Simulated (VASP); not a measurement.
## TiPbO3: core levels with BLYP+D3(BJ)

The system is TiPbO3.

```
Pb Ti O
1.0
     3.87955    0.00000    0.00000
     0.00000    3.87955    0.00000
     0.00000    0.00000    4.28589
Pb Ti O
1 1 3
Cartesian
  0.0060 0.0047 0.5324
  1.9160 1.9316 2.4921
  1.9429 1.9368 4.2620
  1.9484 -0.0094 2.1246
  0.0080 1.9407 2.1332
```

The cell is a database's computed one.

The cell isn't the ideal one: atoms moved at random, drawn with an rms of 0.02 Å.

- Program: VASP 6.6.1
- Task: core levels
- Functional: BLYP
- Dispersion: D3(BJ)
- Potentials or basis: VASP PAW PBE potentials, release 64 (Pb_d, Ti_sv, O)
- Cutoff: 520 eV
- k mesh: 5 × 5 × 5
- Occupations: fermi-dirac, width 0.02 eV
- Spin: spin-orbit coupling, no magnetisation
- Further INCAR settings: ALGO = Normal; EDIFF = 1e-06

* Pressure: 2.4 GPa
* Largest force: 0.246 eV/Å
* Valence electrons inside the program's atomic spheres: Pb 11.81; Ti 10.34; O 5.01, 5.04
* Dispersion energy per atom: -0.590 eV

Forces in eV/Å, atoms in the order of the input:
```
Pb  -0.064 -0.038 -0.219
Ti   0.212  0.026  0.065
O   -0.020 -0.023  0.244
O    0.010  0.086 -0.027
O   -0.138 -0.051 -0.064
```

Stress tensor (GPa, compression positive):
```
 2.61  0.01 -0.04
 0.01  2.32  0.03
-0.04  0.03  2.23
```

Core levels (eV, on the scale of the bands):
| atom | levels |
| --- | --- |
| 1 Pb | 1s -88080.9, 2s -15742.3, 2p -13497.1, 3s -3770.6, 3p -3127.1, 3d -2472.1, 4s -845.0, 4p -634.2, 4d -390.6, 4f -121.6, 5s -132.8, 5p -74.4 |
| 2 Ti | 1s -4856.7, 2s -525.7, 2p -433.0 |
| 3 O | 1s -498.2 |
| 4 O | 1s -498.1 |
| 5 O | 1s -498.1 |

Run time: 21 min on 1 thread of Intel(R) Xeon(R) Platinum 8259CL CPU @ 2.50GHz (Skylake/Cascade Lake), on a shared host, peak memory 0.72 GiB.

Caveat: the PAW data sets were made with another functional, which shifts forces and pressure a little.
